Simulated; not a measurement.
Set up this calculation, as the native input.

* Task: band structure
* Functional: r2SCAN
* Potentials or basis: all-electron LAPW, scalar-relativistic
* Cutoff: 144 eV (chosen from the basis error)
* Basis error allowed: 0.002 eV/atom
* k mesh: 7 × 7 × 7
* Occupations: fermi-dirac, width 0.05 eV
* Spin: no spin polarisation

Crystal: SrCl2.

```
Sr Cl
1.0
     0.00000    3.48835    3.48835
     3.48835    0.00000    3.48835
     3.48835    3.48835    0.00000
Sr Cl
1 2
Direct
  0.00000 0.00000 0.00000
  0.75000 0.75000 0.75000
  0.25000 0.25000 0.25000
```

These files were run (other wordings do the same):

input.yaml

```yaml
crystal:
  lattice:
    - [0.0, 3.48835, 3.48835]
    - [3.48835, 0.0, 3.48835]
    - [3.48835, 3.48835, 0.0]
  atoms:
    - { symbol: Sr, position: [0.0, 0.0, 0.0] }
    - { symbol: Cl, position: [0.75, 0.75, 0.75] }
    - { symbol: Cl, position: [0.25, 0.25, 0.25] }
kpoints:
  mp_grid: { grid: [7, 7, 7] }
  band_path:
    path:
      - [0.0, 0.0, 0.0]
      - [0.5, 0.0, 0.5]
      - [0.5, 0.25, 0.75]
      - [0.375, 0.375, 0.75]
      - [0.0, 0.0, 0.0]
      - [0.5, 0.5, 0.5]
      - [0.625, 0.25, 0.625]
      - [0.5, 0.25, 0.75]
    npoints: 6
scf:
  occupations: { method: fermi_dirac, width: 0.05 }
hamiltonian:
  xc: r2scan
  pseudopotentials: { kind: all_electron, lapw: { basis_error: 0.002 } }
output:
  forces: true
  stress: true
  eigenvalues: true
```

Potentials or basis: all-electron LAPW, scalar-relativistic.

Run with:

```console
$ dft run input.yaml --threads 2 --pin off --max-ram 8192MiB --backend cpu --events-out ev --progress --plain --runs-dir out
```

Results of the run:

| Quantity | Value |
| --- | --- |
| Pressure | 0.3 GPa |
| Band gap on the k mesh | 6.00 eV, indirect (least direct gap 6.20 eV) |
| Band gap along the path | 5.97 eV, indirect (least direct gap 5.99 eV) |

Wall time 9.5 s on 2 threads of Arm Neoverse N1 (shared host), peak memory 0.32 GiB.
